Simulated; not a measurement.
KB3O5: field gradients at two levels of theory

Cell: a Materials Project structure (computed, not necessarily an observed phase).

Space group C2/c (No. 15); a = 9.7021, b = 8.8502, c = 9.1909 Å, β = 104.15°.

| site | Wyckoff | site symmetry | x | y | z |
| --- | --- | --- | --- | --- | --- |
| K | 8f | 1 | 0.4218 | 0.8380 | 0.0587 |
| B5 | 8f | 1 | 0.7920 | 0.0015 | 0.2603 |
| B9 | 8f | 1 | 0.6737 | 0.2423 | 0.3179 |
| B13 | 8f | 1 | 0.0763 | 0.9582 | 0.4358 |
| O17 | 8f | 1 | 0.9186 | 0.0137 | 0.3992 |
| O21 | 8f | 1 | 0.8341 | 0.0524 | 0.1270 |
| O25 | 8f | 1 | 0.2524 | 0.8405 | 0.2534 |
| O29 | 8f | 1 | 0.6759 | 0.0882 | 0.2950 |
| O33 | 8f | 1 | 0.5870 | 0.2978 | 0.4054 |

One atom of each set is listed; the run and its k-mesh use a cell of 36 atoms with edges of 6.57, 6.57, 9.19 Å.

First run. Method: Kohn–Sham DFT, PBE, plane waves and PAW, scalar-relativistic, 420 eV cutoff, Γ-centred 4×4×3 k-points, Fermi–Dirac smearing 0.02 eV.

```tsv
site	V_zz (10²¹ V/m²)	η
K	-3.38	0.27
B5	0.69	0.37
B9	2.42	0.11
B13	0.82	0.83
O17	-11.83	0.27
O21	9.49	0.67
O25	8.18	0.50
O29	9.35	0.43
O33	8.86	0.04
```

Second run. The same atoms and settings, except that the functional is r2SCAN and the cutoff is 500 eV.

**Question.** Given the first result, estimate the second.

**Answer.** 

```tsv
site	V_zz	η	change of V_zz
K	-3.52	0.28	-0.14
B5	0.71	0.40	+0.02
B9	2.57	0.11	+0.15
B13	0.87	0.81	+0.05
O17	-11.76	0.25	+0.07
O21	9.54	0.67	+0.05
O25	8.21	0.51	+0.03
O29	9.36	0.44	+0.01
O33	8.91	0.04	+0.05
```

The largest change of V_zz is on B9, from 2.42 to 2.57. In per cent, |V_zz| changes by +4 on K, +2 to +6 on B, -1 to +1 on O (all sites that start above 0.5).

For the second run: At this cell the principal stresses reach 5 GPa in size with r2SCAN, which can matter for small gradients. The largest force is 0.4 eV/Å, so the atoms aren't at the calculated equilibrium and relaxing them would move these values.

Run times: of two timed runs behind this (inputs of 36 atoms), the shorter took 1.7 min of wall time and the longer 3.3 min, on one thread of Arm Neoverse V2. Launch command: `dft run input.yaml --threads 1 --pin off --max-ram 2560MiB --backend cpu --events-out ev --progress --plain --runs-dir out`. The hosts were shared, so the times are rough. The program was a development build.
